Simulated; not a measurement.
Sensitivity of the gradients in TlCl with a Tl vacancy to the input

Cell: a supercell of TlCl (space group Cmcm) built from a computed structure from the Materials Project (it need not be an observed phase), with all atoms left at the host's positions.

Space group Amm2 (No. 38); a = 9.4341, b = 12.8141, c = 12.2220 Å.

```csv
site,Wyckoff,site symmetry,x,y,z
Tl1,2a,mm2,0.0000,0.5000,0.2202
Tl2,4e,m..,0.5000,0.6667,0.7202
Tl3,4d,m..,0.0000,0.6667,0.7202
Tl6,4c,.m.,0.7500,0.5000,0.4465
Tl8,8f,1,0.7500,0.6667,0.9465
Cl12,4c,.m.,0.7500,0.5000,0.6898
Cl14,8f,1,0.7500,0.6667,0.1898
Cl18,2b,mm2,0.5000,0.5000,0.9768
Cl19,2a,mm2,0.0000,0.5000,0.9768
Cl20,4e,m..,0.5000,0.6667,0.4768
Cl21,4d,m..,0.0000,0.6667,0.4768
```

One atom of each set is listed; the run and its k-mesh use a cell of 23 atoms with edges of 8.85, 12.22, 9.43 Å.

Reference run. Level of theory: DFT, PBE, plane waves and PAW, scalar-relativistic, 420 eV cutoff, Γ-centred 3×3×2 k-points, Fermi–Dirac smearing 0.01 eV, cell charge -1.

**Question.** The input is changed as follows: `kpoints.mp_grid.grid`: [3, 3, 2] → [2, 2, 1]; `hamiltonian.xc`: pbe → rpbe. What happens to V_zz (10²¹ V/m²) and η?

**Answer.** 

```csv
site,V_zz reference,η reference,V_zz changed,η changed
Tl1,3.02,0.18,2.26,0.83
Tl2,4.26,0.95,-4.61,0.58
Tl3,3.74,0.31,3.73,0.43
Tl6,-3.68,0.96,-3.98,0.47
Tl8,5.28,1.00,-5.71,0.68
Cl12,0.60,0.73,-0.60,0.86
Cl14,-2.83,0.19,-2.80,0.25
Cl18,-5.32,0.25,-5.08,0.18
Cl19,-0.58,0.11,-0.61,0.37
Cl20,-1.21,0.77,-1.14,0.61
Cl21,-0.66,0.44,0.61,0.92
```

The largest change of V_zz along a kept axis is on Tl1, from 3.02 to 2.26. In per cent, |V_zz| changes by -25 to +8 on Tl, -6 to +5 on Cl (all sites that start above 0.5, bar those whose gradient vanishes or changes sign or whose main axis turns by over 40°). Where |V_zz| stays above 0.1 and the axes keep their order, η moves most on Tl1, from 0.18 to 0.83. On Cl19 V_xx and V_yy change places (or their axes turn by over 50°), so the two values of η hide a larger change. On Tl8, Tl2, Cl21, Cl12 the largest principal value lies along another axis in the second run, so the two V_zz can't be compared directly. SCF iterations: 8 and 8. In the changed run the k-mesh is coarser than the standard one, so its values aren't converged ones.

On the reference run: The defect repeats with the cell of 23 atoms, so it feels its images: sites between two images don't show the values beside a lone defect, and zeros or small values of η there can come from the images' arrangement. Cl and Tl carry a gradient in the pure host already, so the values there aren't the defect's effect alone. A uniform background compensates the cell's charge. Spin–orbit coupling is left out, which by the program's warning shifts gradients at and beside heavy atoms such as Tl by some per cent, and by up to a factor of two. The neighbours have not yet relaxed around the defect (largest force 0.27 eV/Å), so a real crystal will differ.

Run times: of two timed runs behind this (inputs of 23 atoms), the shorter took 35 s of wall time and the longer 1.9 min, on one thread of Arm Neoverse V2. Launch command: `dft run input.yaml --threads 1 --pin off --max-ram 3072MiB --backend cpu --events-out ev --progress --plain --runs-dir out`. The machines were shared, and the program was a development build.
